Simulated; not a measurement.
Write the native input for the program that does the following.

* Task: elastic constants
* Functional: PBEsol
* Potentials or basis: all-electron LAPW, scalar-relativistic
* Cutoff: 265 eV (chosen from the basis error)
* Basis error allowed: 0.001 eV/atom
* k mesh: 6 × 6 × 6
* Occupations: fermi-dirac, width 0.05 eV
* Spin: no spin polarisation

The system is LuAs.

```
Lu As
1.0
     0.00000    2.83819    2.83819
     2.83819    0.00000    2.83819
     2.83819    2.83819    0.00000
Lu As
1 1
Direct
  0.50000 0.50000 0.50000
  0.00000 0.00000 0.00000
```

The cell is a database's computed one.

The input as run:

input.yaml

```yaml
crystal:
  lattice:
    - [0.0, 2.838190747, 2.838190747]
    - [2.838190747, 0.0, 2.838190747]
    - [2.838190747, 2.838190747, 0.0]
  atoms:
    - { symbol: Lu, position: [0.5, 0.5, 0.5] }
    - { symbol: As, position: [0.0, 0.0, 0.0] }
kpoints:
  mp_grid: { grid: [6, 6, 6] }
scf:
  occupations: { method: fermi_dirac, width: 0.05 }
hamiltonian:
  xc: pbesol
  pseudopotentials: { kind: all_electron, lapw: { basis_error: 0.001 } }
output:
  forces: true
  stress: true
elastic:
  mode: relaxed_ion
  stencil: two_point
```

Potentials or basis: all-electron LAPW, scalar-relativistic.

Launch:

```sh
$ dft run input.yaml --threads 1 --pin off --max-ram 3072MiB --backend cpu --events-out ev --progress --plain --runs-dir out
```

It gave:

| Property | Result |
| --- | --- |
| Pressure | -2.7 GPa |
| Band gap on the k mesh | none (metal or under the smearing width) |
| Elastic constants C11, C12, C44 | 178, 22, 42 GPa |
| Voigt bulk modulus | 74 GPa |

Caveat: the k mesh is thin for a metal, which can move the energy by tens of meV per atom; a metal's response needs a denser mesh; elastic constants of metals need much finer meshes, so these are rough.

It took 44 s on 1 thread of AMD EPYC 7R43 64-Core Processor (Zen 3), on a shared host, peak memory 0.42 GiB.
